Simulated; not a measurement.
**SrIr2: further runs on the relaxed cell**

One table from this session's results is given with a row withheld; the runs are named, their logs left out.

Computed with an electronic-structure code (DFT PBEsol, scalar-relativistic, plane waves, PAW, unless a step's input says otherwise).

2 further runs of the same task are left out: 2 set aside as unsound or not needed.

### The structure to begin with

Symmetry: Fd-3m, No. 227, cubic system. Conventional cell: a = 7.639 Å, b = 7.639 Å, c = 7.639 Å, α = 90.00°, β = 90.00°, γ = 90.00°. Sr (site symmetry -43m) is surrounded by 12 Ir at 3.17 Å and 4 Sr at 3.31 Å. Ir (site symmetry -3m) has 6 Ir at 2.70 Å as nearest neighbours.

Coordinates:

```xyz
6
Lattice="0.0000 3.8197 3.8197 3.8197 0.0000 3.8197 3.8197 3.8197 0.0000" Properties=species:S:1:pos:R:3 pbc="T T T"
Sr    3.8197    3.8197    3.8197
Sr    5.7296    5.7296    5.7296
Ir    0.9549    0.9549    0.9549
Ir    0.9549    2.8648    2.8648
Ir    2.8648    2.8648    0.9549
Ir    2.8648    0.9549    2.8648
```

It is the result of an earlier relaxation at this level (volume 18.58 Å³/atom; gap on the mesh: none (metal)).

Set-up of the first run:

Contents of input.yaml:

```yaml
crystal:
  lattice:
    - [0.0, 3.8197257522, 3.8197257522]
    - [3.8197257522, 0.0, 3.8197257522]
    - [3.8197257522, 3.8197257522, 0.0]
  atoms:
    - { symbol: Sr, position: [0.5, 0.5, 0.5] }
    - { symbol: Sr, position: [0.75, 0.75, 0.75] }
    - { symbol: Ir, position: [0.125, 0.125, 0.125] }
    - { symbol: Ir, position: [0.625, 0.125, 0.125] }
    - { symbol: Ir, position: [0.125, 0.125, 0.625] }
    - { symbol: Ir, position: [0.125, 0.625, 0.125] }
basis:
  ecutwfc: 420
kpoints:
  mp_grid: { grid: [8, 8, 8] }
  band_path:
    path:
      - [[0.0, 0.0, 0.0], [0.5, 0.0, 0.5], [0.625, 0.25, 0.625]]
      - [[0.375, 0.375, 0.75], [0.0, 0.0, 0.0], [0.5, 0.5, 0.5], [0.5, 0.25, 0.75], [0.5, 0.0, 0.5]]
    npoints: 14
hamiltonian:
  xc: pbesol
scf:
  occupations: { method: gaussian, width: 0.1 }
  n_extra_bands: 15
output:
  forces: true
  stress: true
  eigenvalues: true
  populations: true
  dos: { projected: true, de: 0.02, nscf_kmesh: { grid: [12, 12, 12] } }
  bader: true
```

Started as:

```console
> dft run input.yaml --threads 1 --pin off --max-ram 2560MiB --backend cpu --events-out ev --progress --plain --runs-dir out
```

Steps of the session up to this table: Bands, states and charges; The cell scaled to 0.97 of its volume; The cell scaled to 1.03 of its volume; The cell scaled to 0.94 of its volume; The cell scaled to 1.06 of its volume.

One table of the session follows, with a row left open; its other results are not shown here.

It belongs to the step «Equation of state». 

| volume (Å³/atom) | energy above the lowest point (meV/atom) | pressure (GPa) |
| --- | --- | --- |
| 17.462 | 39.0 | 11.97 |
| 18.020 | ? | ? |
| 18.577 | 0.0 | 0.00 |
| 19.134 | 8.3 | -4.60 |
| 19.692 | 31.3 | -8.46 |

Q: Estimate the row for volume (Å³/atom) = 18.020 from the others.

Worked estimate for «energy above the lowest point (meV/atom)». A straight line through the neighbours (17.462, 39.0) and (18.577, 0.0) gives 39.0 + (0.0 − 39.0) × (18.020 − 17.462) / (18.577 − 17.462) = 19.5; a parabola fitted to 3 rows on both sides gives 10.2.

As computed: energy above the lowest point (meV/atom): 9.1; pressure (GPa): 5.47. In «energy above the lowest point (meV/atom)» the line misses by +10.4 and the parabola by +1.1.

Wall times with 6 atoms in the input, where recorded: PBEsol single point (5 runs), 8.2 to 64 s each; PBEsol cell relaxation, 38 s. They ran on one thread of Arm Neoverse V2. The times give a sense of scale, and aren't a controlled comparison. The hosts were shared, and the program was a development build.
